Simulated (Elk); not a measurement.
## InP in Elk: convergence with k mesh

The system is InP.

```
In P
1.0
     0.00000    2.93050    2.93050
     2.93050    0.00000    2.93050
     2.93050    2.93050    0.00000
In P
1 1
Cartesian
  0.0000 0.0000 0.0000
  4.3957 4.3957 4.3957
```

* Program: Elk 11.2.3 (patched build)
* Task: convergence study
* Functional: PBE
* Potentials or basis: APW+lo
* rgkmax: 8
* k mesh: 2 × 2 × 2
* Occupations: fermi-dirac, width 0.05 eV
* Spin: no spin polarisation

These are the settings of the first run; the series varies k mesh, with any setting tied to it.

Hardware: 4 threads of Arm Neoverse V1, with other jobs on the host.

Task: The values tried are 2 × 2 × 2, 3 × 3 × 3, 4 × 4 × 4, 5 × 5 × 5, 6 × 6 × 6, 8 × 8 × 8, 10 × 10 × 10, 12 × 12 × 12, loosest first. From which on does the energy stay within 1 meV/atom of the tightest run that finished?

Result: From 8 × 8 × 8 on.

```
      k mesh  energy less the tightest run, at zero smearing (meV/atom)  gap on the mesh (eV)  SCF cycles  CPU time (s)  peak memory (GiB)
   2 × 2 × 2                                                     911.82                 0.605          17           8.1               0.11
   3 × 3 × 3                                                     199.05                 0.673          17            10               0.11
   4 × 4 × 4                                                      55.67                 0.694          17            16               0.11
   5 × 5 × 5                                                      17.40                 0.703          17            20               0.11
   6 × 6 × 6                                                       6.30                 0.706          17            30               0.11
   8 × 8 × 8                                                       0.99                 0.708          17            53               0.11
10 × 10 × 10                                                       0.24                 0.708          17            85               0.12
12 × 12 × 12                                                       0.00                 0.708          17           140               0.13
```

Against the tightest run, the gap on the mesh stays within 0.01 eV from 5 × 5 × 5 on. Meshes of other sizes hit other points, so gaps and Fermi surfaces needn't settle smoothly. The tightest run that finished is the yardstick and may itself not be fully converged.

Caveat, for the tightest run too: spin-orbit coupling is left out, which moves the levels of the heavy elements; some core charge leaks from the spheres.
